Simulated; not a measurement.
## Al$_{3}$Pd$_{2}$: vibrational free energy, entropy and heat capacity

Method: DFT PBE, scalar-relativistic, plane waves, PAW. Cutoff 420 eV, 12×12×8 k-points (Γ-centred), Fermi-Dirac smearing of 0.15 eV. No spin polarisation. Phonons by linear response, acoustic sum rule imposed.

The cell, relaxed at this level:
```
Al Pd
1.0
     4.24921    0.00000    0.00000
    -2.12460    3.67992    0.00000
     0.00000    0.00000    5.20194
Al Pd
3 2
Direct
  0.00000 0.00000 0.00000
  0.33333 0.66667 0.64522
  0.66667 0.33333 0.35478
  0.33333 0.66667 0.15755
  0.66667 0.33333 0.84245
```

It was relaxed at this level from a Materials Project cell. In a metal, frequencies and elastic constants depend on the k mesh and the smearing, soft modes and shear constants most. The q mesh is coarse, so values between its points are rough.

Force constants from linear response on a 2×2×1 q mesh, interpolated to a fine mesh.

Phonon density of states, in bins of 5 cm⁻¹:
```csv
bin centre (cm⁻¹),share of modes (%)
2.5,0.0
7.5,0.0
12.5,0.0
17.5,0.0
22.5,0.0
27.5,0.1
32.5,0.1
37.5,0.1
42.5,0.2
47.5,0.2
52.5,0.3
57.5,0.4
62.5,0.5
67.5,0.6
72.5,0.7
77.5,0.8
82.5,1.0
87.5,1.2
92.5,1.5
97.5,2.3
102.5,2.5
107.5,2.0
112.5,2.2
117.5,1.5
122.5,3.3
127.5,5.5
132.5,5.1
137.5,2.3
142.5,1.3
147.5,2.7
152.5,2.5
157.5,4.6
162.5,1.3
167.5,0.0
172.5,0.0
177.5,0.8
182.5,2.1
187.5,2.4
192.5,1.9
197.5,2.0
202.5,1.9
207.5,2.3
212.5,0.3
217.5,0.6
222.5,0.9
227.5,1.4
232.5,1.6
237.5,1.2
242.5,2.4
247.5,2.3
252.5,1.4
257.5,1.0
262.5,0.2
267.5,0.0
272.5,0.0
277.5,0.0
282.5,0.0
287.5,0.0
292.5,0.0
297.5,0.6
302.5,2.0
307.5,10.0
312.5,3.0
317.5,1.8
322.5,2.0
327.5,3.1
332.5,3.4
337.5,0.7
```

(1) What is the zero-point energy per atom?

(2) How large are the vibrational entropy and heat capacity at 300 K?

(3) Tabulate them against temperature.

Results:

(1) 36.9 meV.

(2) S = 3.57 k_B and C_V = 2.75 k_B per atom, 92 % of the Dulong–Petit value.

(3)
| T (K) | F_vib (meV/atom) | S (k_B/atom) | C_V (k_B/atom) |
| --- | --- | --- | --- |
| 100 | 33.9 | 1.04 | 1.64 |
| 200 | 18.3 | 2.51 | 2.49 |
| 300 | -8.1 | 3.57 | 2.75 |
| 400 | -42.6 | 4.38 | 2.86 |
| 500 | -83.2 | 5.03 | 2.91 |
| 600 | -128.9 | 5.56 | 2.93 |
| 700 | -178.8 | 6.01 | 2.95 |
| 800 | -232.3 | 6.41 | 2.96 |
| 900 | -289.1 | 6.76 | 2.97 |
| 1000 | -348.7 | 7.07 | 2.98 |

The PBE phonon run behind this took 18 min of wall time on one thread of Arm Neoverse V1, with a peak memory of 1.6 GiB. The command was `dft run input.yaml --threads 1 --pin off --max-ram 2560MiB --backend cpu --events-out ev --progress --plain --runs-dir out`. The host was shared with other jobs. The program was a development build.
